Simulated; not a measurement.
## MoSe2: single point with LDA+U

The system is MoSe2.

```xyz
6
Lattice="0.0000 1.9006 12.9280 -3.2920 0.0000 0.0000 0.0000 -1.9006 6.4640" Properties=species:S:1:pos:R:3 pbc="T T T"
Mo    0.0000    0.0000   12.9286
Mo   -1.6460   -0.9503    6.4646
Se    0.0000    0.0000    4.8551
Se   -1.6460    0.9503   11.3191
Se    0.0000    0.0000    8.0806
Se   -1.6460    0.9503   14.5446
```

Measurements of this composition are mostly on another form, of space group No. 194.

The cell isn't the ideal one: another cell of the same crystal, with 6 atoms.

```json
{
  "Program": "unnamed code",
  "Task": "single point",
  "Functional": "LDA",
  "Potentials or basis": "built-in PAW",
  "Cutoff": "420 eV (not typed: the program's choice for these potentials)",
  "k mesh": "4 × 6 × 7",
  "Occupations": "gaussian, width 0.05 eV",
  "Spin": "collinear spin, antiferromagnetic start",
  "Starting moments": "[1.0, -1.0, 0.0, 0.0, 0.0, 0.0] μB",
  "Hubbard terms": "Mo d U = 2 eV",
  "Hubbard projectors": "ortho-atomic (the default)",
  "Double counting": "fll (the default)"
}
```

The pressure is 0.2 GPa, the largest force is 0.584 eV/Å and the band gap on the k mesh is 0.92 eV. The net moment is 0.00 μB per cell. The absolute moment is 0.00 μB per cell.

Forces on the atoms (eV/Å):
```
Mo   0.000  0.001  0.108
Mo   0.000  0.001  0.108
Se   0.000 -0.001 -0.584
Se   0.000 -0.001 -0.584
Se   0.000  0.000  0.477
Se   0.000  0.000  0.477
```

Stress tensor (GPa, compression positive):
```
-1.44  0.00  0.00
 0.00 -1.46  0.00
 0.00  0.00  3.36
```

Levels at points of the mesh, in eV from the valence-band top:
Spin up:
```
             k point  band 43  band 44  band 45  band 46  band 47  band 48  band 49  band 50
  (0.00, 0.00, 0.00)    -1.24    -1.06    -1.04    -0.71     1.46     1.97     2.53     2.53
 (0.00, -0.50, 0.00)    -1.91    -1.91    -0.88    -0.88     1.19     1.19     1.93     1.93
 (-0.50, 0.00, 0.00)    -1.58    -1.58    -1.09    -1.09     1.43     1.43     1.92     1.92
(-0.50, -0.50, 0.00)    -1.23    -1.23    -1.04    -1.04     1.51     1.51     1.83     1.83
```
Spin down:
| k point | band 42 | band 43 | band 44 | band 45 | band 46 | band 47 | band 48 | band 49 | band 50 | band 51 |
| --- | --- | --- | --- | --- | --- | --- | --- | --- | --- | --- |
| (0.00, 0.00, 0.00) | -1.67 | -1.24 | -1.06 | -1.04 | -0.71 | 1.46 | 1.97 | 2.53 | 2.53 | 2.98 |
| (0.00, -0.50, 0.00) | -3.28 | -1.91 | -1.91 | -0.88 | -0.88 | 1.19 | 1.19 | 1.93 | 1.93 | 2.58 |
| (-0.50, 0.00, 0.00) | -2.02 | -1.58 | -1.58 | -1.09 | -1.09 | 1.43 | 1.43 | 1.92 | 1.92 | 2.69 |
| (-0.50, -0.50, 0.00) | -1.89 | -1.23 | -1.23 | -1.04 | -1.04 | 1.51 | 1.51 | 1.83 | 1.83 | 3.57 |

Eigenvalues of the final occupation matrices:
| site | spin | trace | eigenvalues |
| --- | --- | --- | --- |
| site 1 | 1 | 2.66 | 0.49 0.49 0.54 0.54 0.59 |
| site 1 | 2 | 2.66 | 0.49 0.49 0.54 0.54 0.59 |
| site 2 | 1 | 2.66 | 0.49 0.49 0.54 0.54 0.59 |
| site 2 | 2 | 2.66 | 0.49 0.49 0.54 0.54 0.59 |

Wall time 42 s on 2 threads of AMD EPYC 9R45 96-Core Processor (Zen 5) (shared host), peak memory 1.1 GiB.

Caveat: the magnetic or orbital state may not be the lowest; odd divisions of the mesh miss points on the zone boundary, where band edges often lie, so the gap on the mesh can be too wide; the PAW data sets come from PBE, with cores solved anew for the run's functional, which leaves a small shift of forces and pressure; the starting moments weren't kept. The state reached can hang on the start; a lower one may exist.
